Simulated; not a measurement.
A plane-wave DFT run (scalar-relativistic PAW potentials unless the input names others): input and command.

```yaml
crystal:
  lattice:
    - [6.0803517373, 0.0, 0.0]
    - [0.0, 6.0881646054, 0.0]
    - [0.0, 0.0, 3.2021018728]
  atoms:
    - { symbol: In, position: [0.0, 0.0, 0.0035563883] }
    - { symbol: In, position: [0.5, 0.5, 0.9964436117] }
    - { symbol: Sb, position: [0.0, 0.5, 0.1982009979] }
    - { symbol: Sb, position: [0.5, 0.0, 0.8017990021] }
basis:
  ecutwfc: "120 eV"
kpoints:
  mp_grid: { grid: [8, 8, 14] }
hamiltonian:
  xc: r2scan
scf:
  occupations: { method: gaussian, width: 0.1 }
  max_iter: 100
output:
  forces: true
  eigenvalues: true
  stress: true
```

```bash
dft run input.yaml --threads 1 --pin off --max-ram 2560MiB --backend cpu --events-out ev --progress --plain --runs-dir out
```

Abridged log:
```
Pseudopotentials: kind: paw
Pseudopotential: In, paw, valence charge 13, recommended cutoff 500 eV (meta_gga)
Pseudopotential: Sb, paw, valence charge 15, recommended cutoff 500 eV (meta_gga)
Functional definition: r2SCAN
Crystal: 4 atoms, lattice volume = 118.536 Å³
Basis set: ecut = 120 eV, 349 PW (Γ), exchange–correlation on 96×96×48 points (64 copies of the dense FFT grid, shifted against one another)
Bands: 34, of which v1, the nominal top of the filled ones, is band 28 counted from 1 (27 counted from 0)
Symmetry: 8 space group operations
Space group: Pmmn (ITA 59), of the structure as read, at distance tolerance 4.9e-5 Å
k-points: 200 of 896
Initial density: superposition of atomic densities (neutral atoms: chi_scale 0, normalization atom), corrected by the library's trained network
Initial wavefunctions: pseudopotential atomic-orbital guess
Functional: x = r2scan, c = r2scan; τ floored in thin density (d = 2e-4 eV/Å³)
SCF iter   1: F=—  HF=-23665.995134 eV  |F-HF|=—  |Δ(HF+E_count)|=         —  Δρ=7.22e-1  dr2=3.94e2  dr2_τ=6.55e0  ethr=1.77e-3  ⟨swp⟩=5.9  Hψ=27585  notcnv=0
SCF iter   2: F=—  HF=-23511.729386 eV  |F-HF|=—  |Δ(HF+E_count)|=    1.54e2  Δρ=3.70e-1  dr2=9.41e1  dr2_τ=5.87e-1  ethr=1.77e-3  ⟨swp⟩=4.1  Hψ=25025  notcnv=0  defer=264
SCF iter   3: F=—  HF=-23461.409862 eV  |F-HF|=—  |Δ(HF+E_count)|=    5.03e1  Δρ=5.11e-2  dr2=2.57e0  dr2_τ=5.25e-2  ethr=1.77e-3  ⟨swp⟩=4.6  Hψ=21558  notcnv=0  defer=251
SCF iter   4: F=—  HF=-23460.123493 eV  |F-HF|=—  |Δ(HF+E_count)|=    1.29e0  Δρ=1.44e-2  dr2=2.56e-1  dr2_τ=2.05e-2  ethr=1.77e-3  ⟨swp⟩=3.7  Hψ=14420  notcnv=0  defer=176
SCF iter   5: F=—  HF=-23459.850601 eV  |F-HF|=—  |Δ(HF+E_count)|=   2.73e-1  Δρ=5.49e-3  dr2=7.48e-2  dr2_τ=8.37e-4  ethr=4.57e-4  ⟨swp⟩=3.4  Hψ=15258  notcnv=0  defer=214
SCF iter   6: F=—  HF=-23459.838485 eV  |F-HF|=—  |Δ(HF+E_count)|=   1.21e-2  Δρ=1.89e-3  dr2=1.43e-2  dr2_τ=2.15e-4  ethr=1.34e-4  ⟨swp⟩=2.7  Hψ=12427  notcnv=0  defer=212
SCF iter   7: F=—  HF=-23459.832834 eV  |F-HF|=—  |Δ(HF+E_count)|=   5.65e-3  Δρ=5.14e-4  dr2=8.14e-4  dr2_τ=6.32e-6  ethr=2.55e-5  ⟨swp⟩=2.0  Hψ=7776  notcnv=0  defer=212
SCF iter   8: F=—  HF=-23459.832498 eV  |F-HF|=—  |Δ(HF+E_count)|=   3.37e-4  Δρ=7.63e-5  dr2=8.82e-6  dr2_τ=2.38e-7  ethr=1.45e-6  ⟨swp⟩=2.4  Hψ=9726  notcnv=0  defer=212
SCF iter   9: F=—  HF=-23459.832496 eV  |F-HF|=—  |Δ(HF+E_count)|=   1.75e-6  Δρ=1.85e-5  dr2=7.69e-7  dr2_τ=1.10e-8  ethr=1.57e-8  ⟨swp⟩=2.6  Hψ=11590  notcnv=0  defer=213
SCF iter  10: F=-23459.832496 eV  HF=-23459.832496 eV  |F-HF|=4.30e-9  |Δ(HF+E_count)|=   1.94e-7  Δρ=2.82e-6  dr2=1.21e-8  dr2_τ=3.29e-10  ethr=1.79e-10  ⟨swp⟩=9.2  Hψ=28123  notcnv=0
SCF 1 converged in 10 iterations: F = -23459.832496 eV  dr2 = 1.21e-8
SCF converged after 10 iterations
Free energy (F): -23459.832496 eV
Harris-Foulkes:  -23459.832496 eV  (|F-HF|=4.30e-9)
Internal energy: -23459.813425 eV  (E = F + TS)
E sigma→0 (E₀):  -23459.822961 eV
Entropy (-TS):   -0.019070 eV (-4.768 meV/atom)
Fermi energy:    8.283966 eV
--- Forces (eV/Å), atoms counted from 1 ---
  atom   1  In     0.00000000     0.00000000     0.08071220
  atom   2  In     0.00000000     0.00000000    -0.08071220
  atom   3  Sb     0.00000000     0.00000000    -2.59221572
  atom   4  Sb     0.00000000     0.00000000     2.59221572
--- Stress (GPa, compression-positive) ---
      -29.553337       0.000000       0.000000
        0.000000     -30.723160       0.000000
        0.000000       0.000000     -49.675598
  P = ⅓ Tr σ = -36.6507 GPa (-366.507 kbar)
```

Find the fault.

The fault is a cutoff far too low (basis.ecutwfc: 500 → "120 eV", the first being the value of the sound run). Setting it back cures it. The log, from which this was withheld above, says: «Warning: basis.ecutwfc = 120 eV is below the records' recommended 500 eV, and the density's cutoff is lower with it unless basis.ecutrho_ratio is high enough to keep the records' density cutoff: compare with a run at a higher cutoff» The run converged all the same, with an energy at zero smearing 190.5 eV/atom above the reference's, pressure -36.65 GPa, largest force 2.592 eV/Å, no gap on the mesh, so convergence alone doesn't show that an input is right. A reference run on usual settings, whose relaxation ended at this geometry, converged, and the end of its own relaxation has pressure -2.53 GPa, largest force 0.002 eV/Å, no gap on the mesh (its cell was held, or driven to that pressure on purpose).

The run took 6 s on 1 thread of AMD EPYC 9R45 96-Core Processor (Zen 5) (shared host), peak memory 0.46 GiB.